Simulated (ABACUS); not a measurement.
# AlAs (F-43m) in ABACUS: single point with PBE

Aim: the single point of AlAs with PBE.

Program: ABACUS 3.10.1. These are calculated values, not measurements. Logs are shortened: lines on timing, memory, paths and dates and some standing lists are left out, and cuts for length are marked.

## (1) Starting point

It takes space group F-43m (No. 216, cubic). Conventional cell: a = 5.661 Å, b = 5.661 Å, c = 5.661 Å, α = 90.00°, β = 90.00°, γ = 90.00°. As (site symmetry -43m) has 4 Al at 2.45 Å as nearest neighbours. Al (site symmetry -43m) is surrounded by 4 As at 2.45 Å.

## (2) Single point, PBE, spin-orbit coupling, no magnetisation

File INPUT:

```
INPUT_PARAMETERS
suffix              AlAs
calculation         scf
basis_type          lcao
pseudo_dir          ./
orbital_dir         ./
latname             fcc
symmetry            0
dft_functional      pbe
ecutwfc             105
pseudo_rcut         10
nspin               4
nbands              46
ks_solver           genelpa
smearing_method     fd
smearing_sigma      0.00367493
scf_thr             1e-07
scf_nmax            100
mixing_type         broyden
mixing_beta         0.4
cal_force           1
cal_stress          1
noncolin            0
lspinorb            1
out_mul             1
out_chg             1
```

File STRU:

```
ATOMIC_SPECIES
As 74.9216 As.upf
Al 26.9815 Al.upf

NUMERICAL_ORBITAL
As_confined-atom_7au_3s3p2d.orb
Al_confined-atom_8au_2s2p1d.orb

LATTICE_CONSTANT
10.6973616463

ATOMIC_POSITIONS
Direct

As
0.0
1
0.2500000000 0.2500000000 0.2500000000 1 1 1

Al
0.0
1
0.0000000000 0.0000000000 0.0000000000 1 1 1
```

File KPT:

```
K_POINTS
0
Gamma
5 5 5 0 0 0
```

Potentials or basis: PseudoDojo NC FR 0.4 PBE stringent, DZP LCAO (the cutoffs set its grid).

Started as:

```sh
$ OMP_NUM_THREADS=1 mpirun -np 4 abacus > log
```

running log:

```text
ABACUS v3.10.1

               Atomic-orbital Based Ab-initio Computation at UStc

 ------------------------------------------------------------------------------------

 READING GENERAL INFORMATION
                           global_out_dir = OUT.AlAs/
                           global_in_card = INPUT
                               pseudo_dir = ./
                              orbital_dir = ./
                                    DSIZE = 4
                                    GSIZE = 1

 READING UNITCELL INFORMATION
                                    ntype = 2
                  lattice constant (Bohr) = 10.6974
              lattice constant (Angstrom) = 5.6608

 READING ATOM TYPE 1
                               atom label = As
                      L=0, number of zeta = 3
                      L=1, number of zeta = 3
                      L=2, number of zeta = 2
             number of atom for this type = 1
               magnetization of element 1 = [ 0, 0, 0 ]

 READING ATOM TYPE 2
                               atom label = Al
                      L=0, number of zeta = 2
                      L=1, number of zeta = 2
                      L=2, number of zeta = 1
             number of atom for this type = 1
               magnetization of element 2 = [ 0, 0, 0 ]

                        TOTAL ATOM NUMBER = 2
DIRECT COORDINATES
    atom                   x                   y                   z     mag                  vx                  vy                  vz
taud_As1            0.2500000000        0.2500000000        0.2500000000  0.0000        0.0000000000        0.0000000000        0.0000000000
taud_Al1            0.0000000000        0.0000000000        0.0000000000  0.0000        0.0000000000        0.0000000000        0.0000000000

                          Volume (Bohr^3) = 306.034
                             Volume (A^3) = 45.3495

 Lattice vectors: (Cartesian coordinate: in unit of a_0)
                 -0.5                  +0                +0.5
                   +0                +0.5                +0.5
                 -0.5                +0.5                  +0
 Reciprocal vectors: (Cartesian coordinate: in unit of 2 pi/a_0)
                   -1                  -1                  +1
                   +1                  +1                  +1
                   -1                  +1                  -1
 The esolver type has been set to : ksdft_lcao

                PAO radial cut off (Bohr) = 10

 Read in pseudopotential file is As.upf
                     pseudopotential type = NC
          exchange-correlation functional = PBE
                 nonlocal core correction = 1
                        valence electrons = 23
                                     lmax = 2
                           number of zeta = 8
                     number of projectors = 10
                           L of projector = 0
                           L of projector = 0
[... 6 lines left out ...]
                           L of projector = 2
                           L of projector = 2
                PAO radial cut off (Bohr) = 10

 Read in pseudopotential file is Al.upf
                     pseudopotential type = NC
          exchange-correlation functional = PBE
                 nonlocal core correction = 1
                        valence electrons = 3
                                     lmax = 2
                           number of zeta = 3
                     number of projectors = 10
                           L of projector = 0
                           L of projector = 0
[... 6 lines left out ...]
                           L of projector = 2
                           L of projector = 2
     initial pseudo atomic orbital number = 34

 SETUP THE ELECTRONS NUMBER
            electron number of element As = 23
      total electron number of element As = 23
            electron number of element Al = 3
      total electron number of element Al = 3
            AUTOSET number of electrons:  = 26
                           occupied bands = 26
                                   NLOCAL = 70
[... 52 lines left out ...]
       3  0.40000000  0.00000000  0.00000000  0.0080
       4  0.60000000  0.00000000  0.00000000  0.0080
       5  0.80000000  0.00000000  0.00000000  0.0080
       6  0.00000000  0.20000000  0.00000000  0.0080
[... 22 lines left out ...]
      29  0.60000000  0.00000000  0.20000000  0.0080
      30  0.80000000  0.00000000  0.20000000  0.0080
[... 95 further k points ...]

           k-point number in this process = 125
       minimum distributed K point number = 125

[... K-POINTS CARTESIAN COORDINATES: 125 rows ...]

[... K-POINTS DIRECT COORDINATES: 125 rows ...]

 SETUP PLANE WAVES FOR WAVE FUNCTIONS
     energy cutoff for wavefunc (unit:Ry) = 105
              fft grid for wave functions = [ 50, 50, 50 ]
                    number of plane waves = 7239
                         number of sticks = 499

 PARALLEL PW FOR WAVE FUNCTIONS
     PROC   COLUMNS(POT)             PW
        1            125           1811
        2            125           1811
        3            124           1808
        4            125           1809
 --------------- sum -------------------
        4            499           7239

 SET NONLOCAL PSEUDOPOTENTIAL PROJECTORS
 SET NONLOCAL PSEUDOPOTENTIAL PROJECTORS
 max number of nonlocal projetors among all species is 10

 -------------------------------------------
 SELF-CONSISTENT
 -------------------------------------------

 SETUP SEARCHING RADIUS FOR PROGRAM TO SEARCH ADJACENT ATOMS
                  longest orb rcut (Bohr) = 8
   longest nonlocal projector rcut (Bohr) = 1.78
                     search radius (Bohr) = 19.6
              searching radius is (Bohr)) = 19.6
         searching radius unit is (Bohr)) = 10.7
                         PeriodicBoundary = 1
                        Radius(unit:lat0) = 1.83
                                   glayer = [ 5, 5, 5 ]
                             glayer_minus = [ 4, 4, 4 ]

Find the coordinate range of the input atom(unit:lat0).
                                  min_tau = [ -4.25, -4, -4 ]
                                  max_tau = [ 4, 4.25, 4.25 ]
                                BoxNumber = [ 9, 9, 9 ]

 SETUP EXTENDED REAL SPACE GRID FOR GRID INTEGRATION
                          real space grid = [ 50, 50, 50 ]
                 big cell numbers in grid = [ 10, 10, 10 ]
             meshcell numbers in big cell = [ 5, 5, 5 ]
                        extended fft grid = [ 13, 13, 13 ]
                dimension of extened grid = [ 37, 37, 37 ]
                            UnitCellTotal = 125
              Atom number in sub-FFT-grid = 2
    Local orbitals number in sub-FFT-grid = 70
                                ParaV.nnr = 83992
                                 init_chg = atomic

 LCAO ALGORITHM --------------- ION=   1  ELEC=   1--------------------------------
total magnetism (Bohr mag/cell)	-1.38785e-16	-1.41423e-16	1.75034e-16
       absolute magnetism (Bohr mag/cell) = 2.56851e-15

 Density error is 0.0482406677332
----------------------------------------------------------
     Energy           Rydberg                 eV
----------------------------------------------------------
 E_KohnSham     -615.1158930184      -8369.0810754093
 E_Harris       -611.5792064120      -8320.9619855220
 E_Fermi        0.5519843614         7.5101325217
----------------------------------------------------------
[... 122 lines left out ...]
 Density error is 3.89219761167e-08
----------------------------------------------------------
     Energy           Rydberg                 eV
----------------------------------------------------------
 E_KohnSham     -615.1164873127      -8369.0891611971
 E_KS(sigma->0) -615.1164873122      -8369.0891611902
 E_Harris       -615.1164904433      -8369.0892037919
 E_band         -97.8681959531       -1331.5651179424
 E_one_elec     -601.7813591886      -8187.6554351498
 E_Hartree      285.0816700069       3878.7351074501
 E_xc           -57.4860859643       -782.1383248323
 E_Ewald        -240.9307121657      -3278.0305086514
 E_entropy(-TS) -0.0000000010        -0.0000000138
 E_descf        0.0000000000         0.0000000000
 E_exx          0.0000000000         0.0000000000
 E_Fermi        0.5782866125         7.8679930075
----------------------------------------------------------

 charge density convergence is achieved
 final etot is -8369.0891612 eV
 EFERMI = 7.8679930075 eV

 STATE ENERGY(eV) AND OCCUPATIONS    NSPIN == 4
 1/125 kpoint (Cartesian) = 0.0000 0.0000 0.0000 (1392 pws)
       1       -176.961     0.00800000
       2       -176.961     0.00800000
       3       -123.742     0.00800000
       4       -123.742     0.00800000
       5       -118.728     0.00800000
       6       -118.728     0.00800000
[... 278 lines left out ...]
      45        22.5143        0.00000
      46        22.5259        0.00000

[... levels at 119 further k points ...]

-------------------------------------------------------------------------------------------
       Total Magnetism (uB)                    x                    y                    z
-------------------------------------------------------------------------------------------
                        As1         0.0000000000         0.0000000000         0.0000000000
                        Al1         0.0000000000         0.0000000000         0.0000000000
-------------------------------------------------------------------------------------------

-------------------------------------------------------------------------------------------
       Total Magnetism (uB)       Magnitude (uB)       Polar (degree)     Azimuth (degree)
-------------------------------------------------------------------------------------------
                        As1         0.0000000000                 -nan         0.0000000000
                        Al1         0.0000000000                 -nan         0.0000000000
-------------------------------------------------------------------------------------------

 correction force for each atom along direction 1 is -1.76000e-14
 correction force for each atom along direction 2 is 1.24529e-13
 correction force for each atom along direction 3 is -4.48389e-15
------------------------------------------------------------------------------------------
 TOTAL-FORCE (eV/Angstrom)
------------------------------------------------------------------------------------------
                       As1         0.0000000000         0.0000000000         0.0000000000
                       Al1         0.0000000000         0.0000000000         0.0000000000
------------------------------------------------------------------------------------------

----------------------------------------------------------------
 TOTAL-STRESS (KBAR)
----------------------------------------------------------------
        34.2685009038         0.0000000001         0.0000000001
         0.0000000001        34.2685009052         0.0000000000
         0.0000000001         0.0000000000        34.2685009032
----------------------------------------------------------------
 TOTAL-PRESSURE: 34.268501 KBAR

 --------------------------------------------
 !FINAL_ETOT_IS -8369.0891611971128441 eV
 --------------------------------------------
```

It took 24 s on 4 MPI ranks of Intel Xeon Platinum 8488C (Sapphire Rapids), shared host; peak memory 0.72 GiB.

What came out:

| Property | Result |
| --- | --- |
| Free energy | -8369.0892 eV |
| Pressure | 3.4 GPa |
| Band gap on the k mesh | 1.57 eV, indirect (least direct gap 2.10 eV) |
| Mulliken charges | As +0.43; Al -0.43 e |

Caveat: the atomic orbitals were generated for these runs and aren't a published set; Mulliken charges move with the basis; an odd mesh through Γ misses points on the zone boundary, where band edges often lie; the basis of atomic orbitals isn't converged, which shifts pressures, moduli and gaps.
